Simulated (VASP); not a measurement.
# HgS (F-43m) in VASP: notebook

Runs on HgS. Level: PBE. Tasks: single point.

Everything below comes from runs of VASP 6.6.1. Logs are shortened: lines on timing, memory, paths and dates and some standing lists are left out, and cuts for length are marked.

## (1) The crystal as given

Symmetry: F-43m, No. 216, cubic system. The conventional cell has a = 5.852 Å, b = 5.852 Å, c = 5.852 Å, α = 90.00°, β = 90.00°, γ = 90.00°. Hg (site symmetry -43m) is surrounded by 4 S at 2.53 Å. S (site symmetry -43m) is surrounded by 4 Hg at 2.53 Å.

Measurements of this composition are mostly on another form, of space group No. 152.

## (2) Single point, PBE

File INCAR:

```
SYSTEM = HgS
  ALGO = Normal
  EDIFF = 1E-6
  ENCUT = 520
  GGA = PE
  ISIF = 2
  ISMEAR = 0
  LASPH = .True.
  LCHARG = .False.
  LREAL = .False.
  LWAVE = .False.
  NBANDS = 16
  NELM = 60
  PREC = Accurate
  SIGMA = 0.026000000000000002
```

File KPOINTS:

```
k-points
0
Gamma
  8 8 8
  0 0 0
```

File POSCAR:

```
HgS
1.0
    0.0000000000      2.9258500000      2.9258500000
    2.9258500000      0.0000000000      2.9258500000
    2.9258500000      2.9258500000      0.0000000000
Hg S
1 1
Direct
    0.0000000000      0.0000000000      0.0000000000
    0.7500000000      0.7500000000      0.7500000000
```

Potentials or basis: VASP PAW PBE potentials, release 64 (Hg, S).

The run is started by

```sh
> cat potpaw_PBE.64/Hg/POTCAR potpaw_PBE.64/S/POTCAR > POTCAR
> mpirun -np 1 vasp_std > vasp.out
```

OUTCAR:

```text
SYSTEM = HgS
   EDIFF = 1E-6
   ENCUT = 520
   GGA = PE
   ISIF = 2
   ISMEAR = 0
   LASPH = .True.
   LREAL = .False.
   NELM = 60
   PREC = Accurate

 ion  position               nearest neighbor table
   1  0.000  0.000  0.000-   2 2.53   2 2.53   2 2.53   2 2.53
   2  0.750  0.750  0.750-   1 2.53   1 2.53   1 2.53   1 2.53

  LATTYP: Found a face centered cubic cell.
 ALAT       =     5.8517000000

  Lattice vectors:

 A1 = (   0.0000000000,   2.9258500000,   2.9258500000)
 A2 = (   2.9258500000,   0.0000000000,   2.9258500000)
 A3 = (   2.9258500000,   2.9258500000,   0.0000000000)

Analysis of symmetry for initial positions (statically):
=====================================================================
 Subroutine PRICEL returns:
 Original cell was already a primitive cell.

 Routine SETGRP: Setting up the symmetry group for a
 face centered cubic supercell.

 Subroutine GETGRP returns: Found 24 space group operations
 (whereof 24 operations were pure point group operations)
 out of a pool of 48 trial point group operations.

The static configuration has the point symmetry T_d .

Analysis of symmetry for dynamics (positions and initial velocities):
=====================================================================
 Subroutine PRICEL returns:
 Original cell was already a primitive cell.

 Routine SETGRP: Setting up the symmetry group for a
 face centered cubic supercell.

 Subroutine GETGRP returns: Found 24 space group operations
 (whereof 24 operations were pure point group operations)
 out of a pool of 48 trial point group operations.

The dynamic configuration has the point symmetry T_d .

 Subroutine INISYM returns: Found 24 space group operations
 (whereof 24 operations are pure point group operations),
 and found     1 'primitive' translations

----------------------------------------------------------------------------------------

                                     Primitive cell

  volume of cell :      50.0941

  direct lattice vectors                    reciprocal lattice vectors
     0.000000000  2.925850000  2.925850000    -0.170890510  0.170890510  0.170890510
     2.925850000  0.000000000  2.925850000     0.170890510 -0.170890510  0.170890510
     2.925850000  2.925850000  0.000000000     0.170890510  0.170890510 -0.170890510

  length of vectors
     4.137776751  4.137776751  4.137776751     0.295991047  0.295991047  0.295991047

[... 79 lines left out ...]
   NELM   =     60;   NELMIN=  2; NELMDL= -5     # of ELM steps
   EDIFF  = 0.1E-05   stopping-criterion for ELM
   LREAL  =      F    real-space projection
   EDIFFG = 0.1E-04   stopping-criterion for IOM
   NSW    =      0    number of steps for IOM
   IBRION =     -1    ionic relax: 0-MD 1-quasi-New 2-CG
   NFREE  =      0    steps in history (QN), initial steepest desc. (CG)
   ISIF   =      2    stress and relaxation
   ISYM   =      2    0-nonsym 1-usesym 2-fastsym
   POTIM  = 0.5000    time-step for ionic-motion
   TEBEG  =    0.0;   TEEND  =   0.0 temperature during run
   PSTRESS=    0.0 pullay stress
   NELECT =      18.0000    total number of electrons
   NUPDOWN=      -1.0000    fix difference up-down
   EMIN   =  10.00;   EMAX   =-10.00  energy-range for DOS
   EFERMI =   0.00;   METHOD = LEGACY
   ISMEAR =     0;   SIGMA  =   0.03  broadening in eV -4-tet -1-fermi 0-gaus
   EFERMI_NEDOS =   21; number of points for ismear=-14 and -15
   IALGO  =     38    algorithm
   IMIX   =      4    mixing-type and parameters
     AMIX     =   0.40;   BMIX     =  1.00
     AMIX_MAG =   1.60;   BMIX_MAG =  1.00
  volume/ion in A,a.u.               =      25.05       169.03
  Fermi-wavevector in a.u.,A,eV,Ry     =   1.163868  2.199391 18.430288  1.354588
  Thomas-Fermi vector in A             =   2.300412
   LORBIT       =      0    0 simple, 1 ext, 2 COOP (PROOUT), +10 PAW based schemes
   GGA     = PE    functional components
   LHFCALC =     F    Hartree Fock is set to
   AEXX    =    0.0000 exact exchange contribution
   IVDW    =     0    specifies the selected vdW correction
   LEPSILON=     F    determine dielectric tensor
   LRPA    =     F    only Hartree local field effects (RPA)
 non-spin polarized calculation
 Gauss-broadening in eV      SIGMA  =   0.03
  energy-cutoff  :      520.00
  volume of cell :       50.09
 maximum number of plane-waves:      1365
   NGX = 15   NGY = 15   NGZ = 15

 number of electron      17.9999999 magnetization

 Free energy of the ion-electron system (eV)
  ---------------------------------------------------
  ext. energy  EPLUGINS =         0.00000000
  ---------------------------------------------------
  free energy    TOTEN  =        -4.50131052 eV

  energy without entropy =       -4.50123218  energy(sigma->0) =       -4.50127135

 E-fermi :   2.1472     XC(G=0):  -9.2968

 val. band max:        2.1392415534   @ k =   0.0000   0.0000   0.0000
 cond. band min:       2.9422998819   @ k =   0.1250   0.0000   0.0000
 fundamental gap:      0.8030583285
 Fermi energy:         2.1471602741

 k-point     1 :       0.0000    0.0000    0.0000
  band No.  band energies     occupation
      1     -11.1496      2.00000
      2      -4.9672      2.00000
      3      -4.9672      2.00000
      4      -4.9672      2.00000
      5      -4.0537      2.00000
      6      -4.0537      2.00000
[... 433 lines left out ...]
      3      -4.6283      2.00000
      4      -4.1303      2.00000
      5      -4.0245      2.00000
      6      -3.5995      2.00000
[... 8 lines left out ...]
     15      14.0793      0.00000
     16      14.8411      0.00000

 [... further k-points ...]

------------------------ aborting loop because EDIFF is reached ----------------------------------------

  FORCE on cell =-STRESS in cart. coord.  units (eV):
  Direction    XX          YY          ZZ          XY          YZ          ZX
  --------------------------------------------------------------------------------------
  -------------------------------------------------------------------------------------
  Total        1.4301907      1.4301907      1.4301907      0.0000000      0.0000000     -0.0000000
  in kB       45.7423392     45.7423392     45.7423392      0.0000000      0.0000000     -0.0000000
  external PRESSURE =      45.7423392 kB  Pullay stress =       0.0000000 kB

 VOLUME and BASIS-vectors are now :
 -----------------------------------------------------------------------------
  energy-cutoff  :      520.00
  volume of cell :       50.09
      direct lattice vectors                 reciprocal lattice vectors
     0.000000000  2.925850000  2.925850000    -0.170890510  0.170890510  0.170890510
     2.925850000  0.000000000  2.925850000     0.170890510 -0.170890510  0.170890510
     2.925850000  2.925850000  0.000000000     0.170890510  0.170890510 -0.170890510

 POSITION                                       TOTAL-FORCE (eV/Angst)
 -----------------------------------------------------------------------------------
      0.00000      0.00000      0.00000         0.000000      0.000000      0.000000
      4.38877      4.38877      4.38877        -0.000000     -0.000000     -0.000000
 -----------------------------------------------------------------------------------
    total drift:                                0.000000      0.000000      0.000000

  FREE ENERGIE OF THE ION-ELECTRON SYSTEM (eV)
  ---------------------------------------------------
  free  energy   TOTEN  =        -4.5013105152 eV

  energy  without entropy=       -4.5012321789  energy(sigma->0) =       -4.50127135
```

OSZICAR:

```text
N       E                     dE             d eps       ncg     rms          rms(c)
DAV:   1     0.112433511590E+03    0.11243E+03   -0.85968E+03   928   0.101E+03
DAV:   2    -0.921407980524E+00   -0.11335E+03   -0.10598E+03  1152   0.247E+02
DAV:   3    -0.492653291369E+01   -0.40051E+01   -0.39965E+01  1128   0.479E+01
DAV:   4    -0.495251380087E+01   -0.25981E-01   -0.25978E-01  1224   0.390E+00
DAV:   5    -0.495286657631E+01   -0.35278E-03   -0.35277E-03  1104   0.439E-01    0.107E+01
DAV:   6    -0.451266294509E+01    0.44020E+00   -0.72690E-01  1376   0.123E+01    0.818E+00
DAV:   7    -0.450343825286E+01    0.92247E-02   -0.16935E-01  1184   0.293E+00    0.360E+00
DAV:   8    -0.450152917311E+01    0.19091E-02   -0.18416E-02  1104   0.172E+00    0.265E-01
DAV:   9    -0.450125967021E+01    0.26950E-03   -0.20305E-03  1112   0.702E-01    0.671E-02
DAV:  10    -0.450128409336E+01   -0.24423E-04   -0.19096E-04  1152   0.153E-01    0.601E-02
DAV:  11    -0.450130267674E+01   -0.18583E-04   -0.30003E-05  1176   0.497E-02    0.276E-02
DAV:  12    -0.450131025338E+01   -0.75766E-05   -0.99078E-06  1016   0.215E-02    0.117E-02
DAV:  13    -0.450131051524E+01   -0.26186E-06   -0.45879E-07  1040   0.542E-03
   1 F= -.45013105E+01 E0= -.45012713E+01  d E =-.783363E-04
```

stdout:

```text
POSCAR found type information on POSCAR HgS
 POSCAR found :  2 types and       2 ions
 scaLAPACK will be used
 LDA part: xc-table for (Slater+PW92), standard interpolation
 POSCAR, INCAR and KPOINTS ok, starting setup
 FFT: planning ... GRIDC
 FFT: planning ... GRID_SOFT
 FFT: planning ... GRID
 WAVECAR not read
 entering main loop
```

Run time: 37 s. Hardware: 1 thread of AMD EPYC, shared host; peak memory 0.15 GiB.

Results:

```yaml
Free_energy: -4.5013 eV
Pressure: 4.6 GPa
Band_gap_on_the_k_mesh: none (metal or under the smearing width)
```

Levels at points of the mesh, in eV from the Fermi level:
```
           k point  band 5  band 6  band 7  band 8  band 9  band 10  band 11  band 12  band 13  band 14
(0.00, 0.00, 0.00)   -6.20   -6.20   -0.45   -0.01   -0.01    -0.01     6.02     6.02     6.02     9.96
(0.50, 0.00, 0.00)   -6.13   -5.79   -5.53   -0.99   -0.99     1.60     6.76     6.76     6.94    10.21
(0.50, 0.50, 0.00)   -6.04   -5.77   -4.88   -2.35   -2.35     3.22     3.42     8.56    10.26    10.26
```

## (3) Single point, PBE

File INCAR:

```
SYSTEM = HgS
PREC     = Accurate       ! precision mode
ENCUT    = 520            ! plane-wave cutoff, eV
EDIFF    = 1E-6           ! SCF threshold, eV
ISMEAR   = 0              ! smearing method
SIGMA    = 0.028999999999999998 ! smearing width, eV
LREAL    = .False.        ! projectors in reciprocal space
LASPH    = .True.         ! aspherical terms in the spheres
NELM     = 60             ! most SCF steps
ALGO     = Normal         ! electronic algorithm
ISIF     = 2              ! what is computed and relaxed
LWAVE    = .False.        ! write WAVECAR
LCHARG   = .False.        ! write CHGCAR
GGA      = PE             ! functional
NBANDS   = 16             ! bands
```

File KPOINTS:

```
Automatic mesh
0
Gamma
  8 8 8
  0 0 0
```

POSCAR is that of step 2.

Potentials or basis: VASP PAW PBE potentials, release 64 (Hg, S).

The run is started by

```sh
> cat potpaw_PBE.64/Hg/POTCAR potpaw_PBE.64/S/POTCAR > POTCAR
> mpirun -np 1 vasp_std > vasp.out
```

Run time: 39 s. Hardware: 1 thread of AMD EPYC 7R43 (Zen 3), shared host; peak memory 0.15 GiB.

It converged, with:

```yaml
Free_energy: -4.5013 eV
Pressure: 4.6 GPa
Band_gap_on_the_k_mesh: none (metal or under the smearing width)
```

Levels at points of the mesh, in eV from the Fermi level:
| k point | band 5 | band 6 | band 7 | band 8 | band 9 | band 10 | band 11 | band 12 | band 13 | band 14 |
| --- | --- | --- | --- | --- | --- | --- | --- | --- | --- | --- |
| (0.00, 0.00, 0.00) | -6.20 | -6.20 | -0.45 | -0.01 | -0.01 | -0.01 | 6.02 | 6.02 | 6.02 | 9.96 |
| (0.50, 0.00, 0.00) | -6.13 | -5.80 | -5.54 | -0.99 | -0.99 | 1.60 | 6.76 | 6.76 | 6.94 | 10.21 |
| (0.50, 0.50, 0.00) | -6.04 | -5.77 | -4.88 | -2.35 | -2.35 | 3.22 | 3.42 | 8.55 | 10.25 | 10.25 |

The run has no spin-orbit coupling, so splittings on Hg are missing.
